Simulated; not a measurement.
CaSnF6: consecutive steps of a trajectory

Method: DFT PBEsol, scalar-relativistic, plane waves, PAW. Settings: plane waves to 420 eV, k-mesh 2×2×1 (shifted by 0.5, 0.5, 0.0 steps), Fermi–Dirac smearing 0.039 eV. The mesh is coarse. No spin polarisation.

16 atoms, starting at 1.01 times the perfect crystal's volume (space group Fm-3m, the cell as given, not relaxed at this level); Langevin thermostat and barostat at 450 K (friction 0.005 fs⁻¹), target pressure 0 GPa; 98 steps of 1 fs. The run is short and not equilibrated. The steps keep the starting cell's plane waves.

Positions in Å, velocities in 0.01 Å/fs, forces in eV/Å; dE is the potential energy from the first frame shown.

```xyz
16
Lattice="4.2157 4.2157 0.0000 -4.2157 4.2157 0.0000 0.0000 0.0000 8.4314" Properties=species:S:1:pos:R:3:v100:R:3:forces:R:3 pbc="T T T" time_fs=33.00 dE_eV=0.0000 T_K=192
Ca    0.1146    0.0283    0.0257    0.0956   -0.0325    0.2692   -0.8980   -0.1100   -0.0123
Ca    0.0097    4.2087    4.2888    0.2227    0.1156   -0.0350   -0.2517    0.0615   -0.6440
Sn   -0.0357   -0.0092    4.2145   -0.0698   -0.2473    0.0754    0.2728    0.0455    0.4019
Sn   -0.0188    4.2287    0.0009    0.0299    0.0577    0.0231    2.6584    0.1178    0.4212
F    -0.0984   -0.0533    6.2181   -0.0568    0.0976   -0.6895    0.1637    0.3036   -0.3201
F     0.0803    4.1049    1.9756   -0.4857   -0.3333    0.1350   -0.4763    0.1493    0.1413
F    -0.1009    1.9789    4.1799   -0.0916    0.3425    0.0906    0.1883   -0.2087    0.1430
F     0.1231    6.2004   -0.0425    0.1488    0.0330   -0.1166   -0.2096    0.0599    0.1383
F     0.0982   -0.1090    2.2566    0.0573   -0.3381    0.5736   -0.2802    0.0166   -0.4139
F     0.0805    4.2959    6.4510    0.2208    0.2140   -0.2117   -0.0177   -0.0869    0.1776
F    -2.2902    4.1930    4.0139   -0.0173   -0.0411   -0.3977    0.3783    0.1514    0.5524
F     1.9766    4.1962    0.2130    0.7562    0.0970    0.1572    0.0598   -0.0250   -0.4331
F     2.2268    4.2766    4.1087   -0.0291    0.0041   -0.2012   -0.1989   -0.1676    0.0506
F    -1.9125    4.2178   -0.0841    0.5501   -0.0652   -0.3225   -1.2622    0.1304    0.0255
F    -0.0099    6.4584    4.4209   -0.1975    0.1246    0.4215   -0.1200   -0.1303   -0.2724
F    -0.0009    2.2656   -0.1475    0.0035   -0.2067   -0.3752   -0.0069   -0.3077    0.0440
16
Lattice="4.2142 4.2142 0.0000 -4.2142 4.2142 0.0000 0.0000 0.0000 8.4284" Properties=species:S:1:pos:R:3:v100:R:3:forces:R:3 pbc="T T T" time_fs=34.00 dE_eV=0.0118 T_K=200
Ca    0.1155    0.0278    0.0283    0.0986   -0.0593    0.2641   -0.8863   -0.1061   -0.0304
Ca    0.0120    4.2084    4.2868    0.2373    0.1304   -0.0619   -0.2757    0.0515   -0.6447
Sn   -0.0364   -0.0116    4.2139   -0.0625   -0.2298    0.0960    0.2875    0.1830    0.3899
Sn   -0.0183    4.2277    0.0013    0.0687    0.0498    0.0430    2.8296    0.0730    0.3994
F    -0.0991   -0.0523    6.2089   -0.0828    0.0952   -0.6918    0.1652    0.3058   -0.1749
F     0.0751    4.1000    1.9763   -0.5505   -0.3528    0.1541   -0.4574    0.1552    0.0996
F    -0.1018    1.9815    4.1797   -0.0944    0.3095    0.1766    0.1898   -0.2702    0.1390
F     0.1249    6.1987   -0.0432    0.2200    0.0740   -0.0307   -0.2042    0.0623    0.1437
F     0.0989   -0.1124    2.2615    0.0885   -0.3523    0.5806   -0.2841    0.0131   -0.5364
F     0.0828    4.2963    6.4464    0.2515    0.1700   -0.2501   -0.0125   -0.0874    0.2348
F    -2.2897    4.1909    4.0084   -0.0403   -0.0814   -0.4132    0.3947    0.1540    0.5645
F     1.9832    4.1959    0.2145    0.7232    0.1489    0.1485   -0.0291   -0.0282   -0.4291
F     2.2252    4.2750    4.1050   -0.1265   -0.0155   -0.2373   -0.2056   -0.1635    0.0461
F    -1.9066    4.2158   -0.0873    0.4922   -0.0329   -0.3268   -1.3997    0.1321    0.0209
F    -0.0124    6.4577    4.4233   -0.2883    0.1800    0.3683   -0.1174   -0.2057   -0.2742
F    -0.0010    2.2628   -0.1515   -0.0123   -0.1965   -0.4329    0.0053   -0.2689    0.0519
16
Lattice="4.2127 4.2127 0.0000 -4.2127 4.2127 0.0000 0.0000 0.0000 8.4253" Properties=species:S:1:pos:R:3:v100:R:3:forces:R:3 pbc="T T T" time_fs=35.00 dE_eV=0.0258 T_K=193
Ca    0.1164    0.0271    0.0307    0.0906   -0.0916    0.2108   -0.8731   -0.0994   -0.0466
Ca    0.0141    4.2082    4.2846    0.1953    0.1357   -0.0675   -0.3006    0.0420   -0.6434
Sn   -0.0372   -0.0138    4.2132   -0.0980   -0.2110    0.0743    0.3041    0.3148    0.3669
Sn   -0.0174    4.2267    0.0017    0.1062    0.0643    0.0504    2.9779    0.0322    0.3686
F    -0.1000   -0.0515    6.1993   -0.1063    0.0724   -0.7750    0.1665    0.3090   -0.0177
F     0.0697    4.0953    1.9768   -0.5170   -0.2900    0.0718   -0.4382    0.1602    0.0655
F    -0.1026    1.9836    4.1798   -0.0769    0.2545    0.1392    0.1906   -0.3205    0.1340
F     0.1271    6.1974   -0.0436    0.2281    0.1089   -0.0383   -0.1994    0.0592    0.1481
F     0.0999   -0.1159    2.2664    0.1231   -0.3568    0.5475   -0.2889    0.0101   -0.6593
F     0.0853    4.2966    6.4417    0.2484    0.2025   -0.2052   -0.0072   -0.0874    0.2917
F    -2.2890    4.1884    4.0032   -0.0013   -0.1096   -0.3405    0.4096    0.1565    0.5766
F     1.9896    4.1959    0.2158    0.6806    0.1408    0.1300   -0.1070   -0.0323   -0.4242
F     2.2234    4.2732    4.1016   -0.0853   -0.0519   -0.1494   -0.2116   -0.1581    0.0400
F    -1.9009    4.2144   -0.0907    0.5130    0.0602   -0.3580   -1.5263    0.1342    0.0160
F    -0.0157    6.4573    4.4256   -0.3768    0.2067    0.4165   -0.1137   -0.2896   -0.2760
F    -0.0013    2.2599   -0.1554   -0.0589   -0.2023   -0.3593    0.0175   -0.2310    0.0600
16
Lattice="4.2111 4.2111 0.0000 -4.2111 4.2111 0.0000 0.0000 0.0000 8.4222" Properties=species:S:1:pos:R:3:v100:R:3:forces:R:3 pbc="T T T" time_fs=36.00 dE_eV=0.0423 T_K=191
Ca    0.1174    0.0261    0.0327    0.1048   -0.0996    0.1845   -0.8593   -0.0907   -0.0602
Ca    0.0160    4.2082    4.2823    0.1725    0.1550   -0.0704   -0.3236    0.0331   -0.6385
Sn   -0.0380   -0.0160    4.2125   -0.0775   -0.2203    0.1031    0.3264    0.4494    0.3250
Sn   -0.0163    4.2258    0.0023    0.1131    0.0498    0.0630    3.1138   -0.0049    0.3413
F    -0.1008   -0.0506    6.1893   -0.0582    0.1012   -0.7789    0.1672    0.3133    0.1522
F     0.0646    4.0911    1.9771   -0.5061   -0.2487    0.1369   -0.4193    0.1645    0.0360
F    -0.1032    1.9857    4.1798   -0.0464    0.3139    0.1716    0.1913   -0.3682    0.1284
F     0.1291    6.1962   -0.0439    0.1723    0.0968   -0.0415   -0.1936    0.0554    0.1526
F     0.1011   -0.1195    2.2708    0.1196   -0.3755    0.5032   -0.2941    0.0076   -0.7758
F     0.0878    4.2969    6.4378    0.2674    0.1864   -0.1092   -0.0012   -0.0872    0.3347
F    -2.2883    4.1857    3.9982   -0.0134   -0.1251   -0.3596    0.4221    0.1592    0.5882
F     1.9958    4.1956    0.2171    0.7069    0.1073    0.1461   -0.1793   -0.0360   -0.4189
F     2.2216    4.2713    4.0987   -0.1037   -0.0022   -0.1235   -0.2226   -0.1520    0.0327
F    -1.8953    4.2135   -0.0942    0.4671    0.0777   -0.3460   -1.6474    0.1362    0.0114
F    -0.0193    6.4571    4.4280   -0.3471    0.2392    0.3851   -0.1099   -0.3817   -0.2777
F    -0.0020    2.2573   -0.1593   -0.0766   -0.1554   -0.4235    0.0295   -0.1979    0.0685
16
Lattice="4.2097 4.2097 0.0000 -4.2097 4.2097 0.0000 0.0000 0.0000 8.4195" Properties=species:S:1:pos:R:3:v100:R:3:forces:R:3 pbc="T T T" time_fs=37.00 dE_eV=0.0596 T_K=193
Ca    0.1185    0.0251    0.0346    0.1392   -0.1022    0.1961   -0.8465   -0.0809   -0.0713
Ca    0.0174    4.2085    4.2800    0.1236    0.1770   -0.1219   -0.3432    0.0234   -0.6289
Sn   -0.0386   -0.0182    4.2124   -0.0391   -0.2194    0.1413    0.3359    0.5918    0.2544
Sn   -0.0149    4.2249    0.0029    0.1599    0.0492    0.0540    3.2279   -0.0396    0.3173
F    -0.1012   -0.0492    6.1796   -0.0438    0.1780   -0.7556    0.1674    0.3161    0.3265
F     0.0590    4.0872    1.9775   -0.6086   -0.2764    0.0671   -0.3991    0.1686    0.0060
F    -0.1036    1.9885    4.1802   -0.0353    0.3792    0.1850    0.1920   -0.4255    0.1225
F     0.1308    6.1951   -0.0443    0.1866    0.0915   -0.0377   -0.1871    0.0506    0.1570
F     0.1025   -0.1232    2.2746    0.1752   -0.3567    0.4015   -0.3005    0.0062   -0.8707
F     0.0904    4.2974    6.4346    0.2557    0.1778   -0.1070    0.0045   -0.0863    0.3677
F    -2.2878    4.1832    3.9935   -0.0318   -0.0946   -0.3201    0.4370    0.1618    0.5996
F     2.0023    4.1953    0.2183    0.7311    0.1128    0.1006   -0.2520   -0.0391   -0.4128
F     2.2199    4.2699    4.0960   -0.1023    0.0054   -0.1522   -0.2244   -0.1461    0.0260
F    -1.8903    4.2132   -0.0973    0.4014    0.1258   -0.2850   -1.7459    0.1377    0.0068
F    -0.0229    6.4571    4.4302   -0.3752    0.1759    0.3470   -0.1065   -0.4712   -0.2777
F    -0.0025    2.2550   -0.1634   -0.0189   -0.1599   -0.4105    0.0406   -0.1673    0.0778
16
Lattice="4.2085 4.2085 0.0000 -4.2085 4.2085 0.0000 0.0000 0.0000 8.4170" Properties=species:S:1:pos:R:3:v100:R:3:forces:R:3 pbc="T T T" time_fs=38.00 dE_eV=0.0751 T_K=186
Ca    0.1199    0.0241    0.0364    0.1415   -0.0889    0.1693   -0.8357   -0.0717   -0.0797
Ca    0.0190    4.2090    4.2775    0.1935    0.1839   -0.1275   -0.3638    0.0112   -0.6175
Sn   -0.0389   -0.0205    4.2127   -0.0332   -0.2412    0.1723    0.3306    0.7338    0.1565
Sn   -0.0131    4.2243    0.0036    0.1979    0.0717    0.0815    3.2938   -0.0865    0.2808
F    -0.1017   -0.0472    6.1703   -0.0453    0.2096   -0.7270    0.1658    0.3165    0.5028
F     0.0529    4.0834    1.9775   -0.6138   -0.2500    0.0473   -0.3787    0.1725   -0.0167
F    -0.1040    1.9916    4.1810   -0.0543    0.3548    0.2130    0.1922   -0.4862    0.1162
F     0.1329    6.1940   -0.0447    0.2355    0.0518   -0.0411   -0.1822    0.0486    0.1606
F     0.1040   -0.1265    2.2778    0.1325   -0.3250    0.3591   -0.3071    0.0050   -0.9427
F     0.0931    4.2977    6.4316    0.2874    0.1303   -0.1308    0.0094   -0.0858    0.4035
F    -2.2876    4.1813    3.9897   -0.0682   -0.0418   -0.2017    0.4555    0.1634    0.6090
F     2.0085    4.1956    0.2194    0.6184    0.1857    0.1435   -0.3165   -0.0438   -0.4062
F     2.2178    4.2687    4.0929   -0.1714    0.0019   -0.2306   -0.2119   -0.1412    0.0207
F    -1.8865    4.2129   -0.1003    0.2417    0.0715   -0.3097   -1.7986    0.1391    0.0025
F    -0.0264    6.4568    4.4321   -0.3303    0.1273    0.2930   -0.1036   -0.5510   -0.2765
F    -0.0029    2.2522   -0.1670   -0.0625   -0.2657   -0.3176    0.0509   -0.1236    0.0868
16
Lattice="4.2073 4.2073 0.0000 -4.2073 4.2073 0.0000 0.0000 0.0000 8.4147" Properties=species:S:1:pos:R:3:v100:R:3:forces:R:3 pbc="T T T" time_fs=39.00 dE_eV=0.0884 T_K=190
Ca    0.1210    0.0233    0.0378    0.0825   -0.0636    0.1201   -0.8256   -0.0648   -0.0841
Ca    0.0210    4.2097    4.2749    0.2077    0.1812   -0.1546   -0.3881   -0.0041   -0.6043
Sn   -0.0392   -0.0230    4.2132   -0.0266   -0.2631    0.1617    0.3145    0.8749    0.0364
Sn   -0.0109    4.2238    0.0043    0.2455    0.0785    0.0741    3.2981   -0.1456    0.2417
F    -0.1021   -0.0448    6.1610   -0.0584    0.2657   -0.7990    0.1621    0.3155    0.6905
F     0.0471    4.0799    1.9774   -0.5451   -0.2222    0.0568   -0.3606    0.1760   -0.0372
F    -0.1043    1.9944    4.1818   -0.0101    0.3035    0.1705    0.1912   -0.5403    0.1101
F     0.1355    6.1927   -0.0449    0.2942    0.0246   -0.0091   -0.1797    0.0524    0.1633
F     0.1054   -0.1295    2.2806    0.1529   -0.2837    0.3274   -0.3133    0.0031   -1.0057
F     0.0957    4.2979    6.4288    0.2336    0.1520   -0.0566    0.0145   -0.0858    0.4364
F    -2.2880    4.1797    3.9870   -0.1387   -0.0480   -0.1192    0.4839    0.1633    0.6160
F     2.0140    4.1963    0.2211    0.5999    0.1827    0.2101   -0.3701   -0.0504   -0.4011
F     2.2156    4.2674    4.0894   -0.1464   -0.0288   -0.2394   -0.1926   -0.1365    0.0165
F    -1.8843    4.2124   -0.1033    0.0936    0.0492   -0.3007   -1.7942    0.1406    0.0004
F    -0.0304    6.4562    4.4339   -0.4639    0.1142    0.3078   -0.1008   -0.6301   -0.2742
F    -0.0035    2.2490   -0.1699   -0.0572   -0.2582   -0.2778    0.0609   -0.0680    0.0954
```

What is the next frame? The thermostat's random kicks make it one of many possible.

```xyz
16
Lattice="4.2062 4.2062 0.0000 -4.2062 4.2062 0.0000 0.0000 0.0000 8.4125" Properties=species:S:1:pos:R:3:v100:R:3:forces:R:3 pbc="T T T" time_fs=40.00 dE_eV=0.1005 T_K=195
Ca    0.1217    0.0226    0.0390    0.0683   -0.0942    0.1135   -0.8144   -0.0559   -0.0865
Ca    0.0231    4.2103    4.2722    0.2062    0.1539   -0.1663   -0.4120   -0.0200   -0.5874
Sn   -0.0395   -0.0258    4.2137   -0.0189   -0.2994    0.1587    0.2915    1.0216   -0.1038
Sn   -0.0083    4.2238    0.0052    0.2708    0.1283    0.0965    3.2555   -0.2126    0.2067
F    -0.1031   -0.0425    6.1514   -0.1350    0.2042   -0.7806    0.1571    0.3145    0.8898
F     0.0415    4.0763    1.9774   -0.5652   -0.2686    0.0372   -0.3438    0.1803   -0.0557
F    -0.1043    1.9970    4.1823   -0.0024    0.3303    0.1539    0.1891   -0.5915    0.1045
F     0.1382    6.1915   -0.0445    0.2586    0.0702    0.0879   -0.1773    0.0553    0.1649
F     0.1072   -0.1323    2.2829    0.2156   -0.2806    0.2535   -0.3196    0.0010   -1.0587
F     0.0976    4.2981    6.4268    0.1665    0.1090   -0.0012    0.0209   -0.0846    0.4578
F    -2.2891    4.1784    3.9855   -0.2042    0.0056    0.0243    0.5258    0.1618    0.6205
F     2.0196    4.1964    0.2232    0.6077    0.0661    0.2129   -0.4211   -0.0551   -0.3971
F     2.2138    4.2659    4.0859   -0.1079   -0.0590   -0.2586   -0.1794   -0.1307    0.0118
F    -1.8834    4.2116   -0.1062   -0.0055    0.0186   -0.2900   -1.7443    0.1420    0.0008
F    -0.0350    6.4557    4.4353   -0.4621    0.1127    0.1904   -0.0973   -0.7172   -0.2708
F    -0.0036    2.2458   -0.1723    0.0236   -0.2610   -0.2035    0.0693   -0.0089    0.1033
```

Cost: 1 run of about 4 core-minutes (earlier runs that led there not counted), on Intel Xeon 6975P-C (Granite Rapids) (shared hosts).